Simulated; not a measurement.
## One structure type, 3 elements: RbAlH4, RbAlCl4, RbAlBr4

Computed with an electronic-structure code: DFT, PBE, plane waves and PAW, scalar-relativistic, 420 eV cutoff. The cells come from the Materials Project (computed, not necessarily observed phases), with the atoms as given. Forces reach 0.2 eV/Å in them. Spin–orbit coupling is left out. All compounds take space group Pnma with the same Wyckoff sites and nearly the same cell shape, and differ in the element M (H, Cl, Br). Sites are named by their Wyckoff letter. V_zz in 10²¹ V/m².

| M | compound | source | cell edges (Å) | first shell of Al on c | Al on c: V_zz (η) | Rb on c: V_zz (η) | M on d: V_zz (η) |
| --- | --- | --- | --- | --- | --- | --- | --- |
| H | RbAlH4 | MP | 9.342, 5.811, 7.562 | 4 H at 1.62–1.63 Å | -0.55 (0.19) | 1.21 (0.61) | 0.87 (0.02) |
| Cl | RbAlCl4 | MP | 11.238, 7.039, 9.278 | 4 Cl at 2.13–2.15 Å | ? | ? | ? |
| Br | RbAlBr4 | MP | 11.828, 7.530, 9.877 | 4 Br at 2.29–2.32 Å | -0.40 (0.44) | -1.08 (0.52) | 26.5 (0.03) |

(1) Estimate the values withheld for RbAlCl4.

## Answers

(1) Al on c: -0.37 (0.31); Rb on c: -1.21 (0.87); Cl on d: 11.25 (0.02).

Time and hardware: 3 timed runs behind this (inputs of 24 atoms) took 38 s to 2 min of wall time each, on one thread of Arm Neoverse V1 or Intel Xeon Platinum 8175M (Skylake/Cascade Lake). The hosts were shared, and the program was a development build.
